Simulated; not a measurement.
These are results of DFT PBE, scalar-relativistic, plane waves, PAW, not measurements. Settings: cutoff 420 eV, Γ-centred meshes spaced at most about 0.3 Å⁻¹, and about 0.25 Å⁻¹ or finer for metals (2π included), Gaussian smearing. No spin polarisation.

Temperature and zero-point effects are left out.

Question: Order these relaxed structures of ZrS₂ by energy, lowest first, with the energy over the lowest of them.
A.

```
Zr S
1.0
     4.28809    0.00000    0.00000
     0.00000    4.28809    0.00000
     0.00000    0.00000    3.26886
Zr S
1 2
Direct
  0.00000 0.00000 0.00000
  0.00000 0.50000 0.50000
  0.50000 0.00000 0.50000
```

B.

```
Zr S
1.0
     3.77688    0.00000    0.00000
     0.00000    4.93522    0.00000
     0.00000    0.00000    6.39984
Zr S
2 4
Direct
  0.50000 0.36070 0.14790
  0.50000 0.63930 0.64790
  0.50000 0.12024 0.49711
  0.50000 0.87976 0.99711
  0.00000 0.61730 0.35499
  0.00000 0.38270 0.85499
```

Answer: B (0 meV/atom), A (291 meV/atom). Forms: B Pmc2_1; A P4/mmm. Counting S atoms around Zr (those within 1.25 times the shortest such distance or 1.15 times the sum of covalent radii): B has Zr 7; A has Zr 8. Origin: A, invented; B, invented, then shaken at random and relaxed again. The lowest form computed isn't among them: it has the cadmium iodide type, space group P-3m1 (No. 164), 26.5 Å³/atom, is reached from a Materials Project cell and lies 273 meV/atom below the best shown.

Cells relaxed within their symmetry can be saddle points. Some structure types and database cells were kept out of the candidates from the start, so a known form may be missing.
